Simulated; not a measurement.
The elements of this relaxed trial crystal are hidden behind letters.

```
lattice vectors (Å)
  -1.3991    1.3991    4.9184
   1.3991   -1.3991    4.9184
   1.3991    1.3991   -4.9184
fractional positions
X 0.0000 0.0000 0.0000
Z 0.6335 0.6335 0.0000
Z 0.3665 0.3665 0.0000
```

Level of theory: DFT PBE, scalar-relativistic, plane waves, PAW. Cutoff 420 eV, Γ-centred 18×18×18 mesh (3-atom cell), Gaussian smearing of 0.10 eV, no spin polarisation.

```
Space group                                 : I4/mmm (No. 139)
Conventional cell                           : a = 2.798 Å, c = 9.837 Å
Volume per atom                             : 12.84 Å³
Density                                     : 16.32 g/cm³
Energy over the elements                    : +0.22 eV/atom
Gap on the 18×18×18 mesh of the 3-atom cell : 0 eV (a metal)
```

Energies are uncorrected and count from the elements' standard states at the same level.

Question: X is a p-block element of period 2 and Z is a d-block element of period 6. Which elements are they?

Answer: X = B, Z = W, so the formula is BW2. Density times volume gives a mean mass of 16.32 × 12.84/1.6605 = 126.2 u per atom, and this set has 126.2 u. Among the elements that the hints allow, noble gases aside, only these give it. Around B lie 8 W at 2.37 Å and 4 B at 2.80 Å; W is surrounded by 4 B at 2.37 Å, 1 W at 2.63 Å, 4 W at 2.80 Å and 4 W at 3.03 Å.

These runs have no spin–orbit coupling, which can matter for W. The cell is a metal run without spin; a magnetic state may lie lower. Symmetry constrained the relaxation, so the result can be a saddle point. Another cell of the same search, in P-3m1, lies 0.38 eV/atom lower, so this cell isn't the stable form at this level. A cell as deposited in COD, relaxed alike (I4/mcm), lies 96 meV/atom below the lowest cell that the search refined.

Timing: 4 of the runs behind this (PBE cell relaxation; inputs of 3 to 6 atoms) took 52 s to 3.7 min of wall time each, on one thread of Intel Xeon Platinum 8375C (Ice Lake). Launch command: `dft run input.yaml --threads 1 --pin off --max-ram 2560MiB --backend cpu --events-out ev --progress --plain --runs-dir out`. The hosts were shared with other jobs. The program was a development build.
